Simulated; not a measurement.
Input of a run:

Contents of input.yaml:

```yaml
crystal:
  lattice:
    - [4.15692889, 0.0, 0.0]
    - [0.0, 4.15692889, 0.0]
    - [0.0, 0.0, 4.15692889]
  atoms:
    - { symbol: Sn, position: [0.0, 0.0, 0.0] }
    - { symbol: Ti, position: [0.0, 0.5, 0.5] }
    - { symbol: Ti, position: [0.5, 0.0, 0.5] }
    - { symbol: Ti, position: [0.5, 0.5, 0.0] }
hamiltonian:
  xc: pbesol
  pseudopotentials: { kind: paw }
kpoints:
  mp_grid: { grid: [7, 7, 7] }
scf:
  occupations: { method: fermi_dirac, width: 0.05 }
output:
  forces: true
  stress: true
  eigenvalues: true
  write_density: true
  write_potential: true
  elf: true
  volumetric_format: npy
relax:
  f_tol: 0.01
  max_steps: 40
  cell: { stress_tol: 0.05, p_target: 20.0 }
```

Potentials or basis: built-in PAW.

Run with:

```console
$ dft run input.yaml --threads 2 --pin off --max-ram 5632MiB --backend cpu --events-out ev --progress --plain --runs-dir out
```

Task: Predict the relaxed volume.

Result: 15.32 Å³/atom.

Task: What does it give for the band gap on the k mesh?

Result: None (metal or under the smearing width).

Task: Estimate the space group after relaxing (to 0.05 Å).

Result: Pm-3m (No. 221).

Final structure:
```
CELL_PARAMETERS angstrom
3.94264 0.00000 0.00000
0.00000 3.94264 0.00000
0.00000 0.00000 3.94264
ATOMIC_POSITIONS crystal
Sn 0.00000 0.00000 0.00000
Ti 0.00000 0.50000 0.50000
Ti 0.50000 0.00000 0.50000
Ti 0.50000 0.50000 0.00000
```

Caveat: the PAW data sets come from PBE, with cores solved anew for the run's functional, which leaves a small shift of forces and pressure.

Cost: the PBEsol cell relaxation behind this (4 atoms in its input) took 4.8 s of wall time on 2 threads of Intel Xeon 6975P-C (Granite Rapids), with a peak memory of 0.43 GiB. The host was shared, and the program was a development build.
